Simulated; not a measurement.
The cell is LuBi₂O₄Br (started from an entry of an open crystallographic database); cell and atoms were relaxed with r2SCAN+rVV10. The symmetry is P4/mmm (No. 123, tetragonal); a = 3.836 Å, c = 9.123 Å in the conventional setting, 16.78 Å³ an atom. Around Lu lie 8 O at 2.34 Å; around Bi lie 4 O at 2.22 Å and 4 Br at 3.43 Å; around Br lie 8 Bi at 3.43 Å; around O lie 2 Bi at 2.22 Å and 2 Lu at 2.34 Å.

```yaml
crystal:
  lattice:
    - [3.83574, 0.00000, 0.00000]
    - [0.00000, 3.83574, 0.00000]
    - [0.00000, 0.00000, 9.12274]
  atoms:
    - { symbol: Lu, position: [0.00000, 0.00000, 0.00000] }
    - { symbol: Bi, position: [0.50000, 0.50000, 0.73087] }
    - { symbol: Bi, position: [0.50000, 0.50000, 0.26913] }
    - { symbol: Br, position: [0.00000, 0.00000, 0.50000] }
    - { symbol: O, position: [0.50000, 0.00000, 0.85337] }
    - { symbol: O, position: [0.00000, 0.50000, 0.85337] }
    - { symbol: O, position: [0.50000, 0.00000, 0.14663] }
    - { symbol: O, position: [0.00000, 0.50000, 0.14663] }
```

3 runs of the program on this cell differ in the functional (and in the settings that go with it). Levels are in eV from each run's valence top; v1 is the last filled band, c1 the first empty one.

Run A, mean stress +0.8 GPa (compression positive):
```
point     v2     v1    c1    c2
    Γ  -1.27  -0.47  2.33  4.87
    X  -0.75  -0.36  3.98  6.25
    M  -1.08  -0.61  4.59  4.59
    Z  -1.28  -0.88  2.86  4.19
    R  -1.13   0.00  4.74  5.92
    A  -1.08  -0.61  4.32  4.32
```

Run B, mean stress +5.0 GPa (compression positive):
```
point     v2     v1    c1    c2
    Γ  -0.76  -0.30  1.41  3.85
    X  -0.58  -0.33  2.99  5.07
    M  -0.84  -0.03  3.61  3.61
    Z  -0.77  -0.59  1.90  3.25
    R  -1.01   0.00  3.77  4.79
    A  -0.84  -0.02  3.36  3.36
```

Run C, mean stress +1.4 GPa (compression positive):
```
point     v2     v1    c1    c2
    Γ  -0.81  -0.30  1.85  4.27
    X  -0.61  -0.33  3.48  5.53
    M  -0.89  -0.08  4.04  4.04
    Z  -0.81  -0.60  2.39  3.59
    R  -1.07   0.00  4.25  5.27
    A  -0.89  -0.08  3.79  3.79
```

Q: Match the runs to PBE, r2SCAN, HSE06.

A: A is HSE06, B is PBE, C is r2SCAN. In order of the gap: PBE 1.41, r2SCAN 1.85, HSE06 2.33 eV.

(Simulation; spin polarisation is off.)

Spin-orbit coupling is left out; in compounds of Pb, Bi, Tl or Hg it can lower a gap by up to about 1 eV, split its edges or invert the bands.

The program warns that its thresholds are loose for a hybrid's stress.

The meshes of the hybrids are coarse, so their gaps aren't converged to the digits shown.

Run times: 5 timed runs behind this (inputs of 8 atoms) took 10 to 71 s of wall time each (median 25 s), on 2 threads of AMD EPYC 7R13 (Zen 3), plus one NVIDIA H100 GPU for one of the runs. Of these: PBE band structure, 10 s on 2 threads; r2SCAN single point, 12 s on 2 threads; HSE06 single point, 70 s on one NVIDIA H100 GPU, with 2 threads; r2SCAN+rVV10 relaxation, 71 s on 2 threads. Launch command of the longest: `dft run input.yaml --threads 2 --pin off --max-ram 20275MiB --backend cpu --events-out ev --progress --plain --runs-dir out`. This isn't a like-for-like benchmark. The hosts were shared, and the program was a development build.
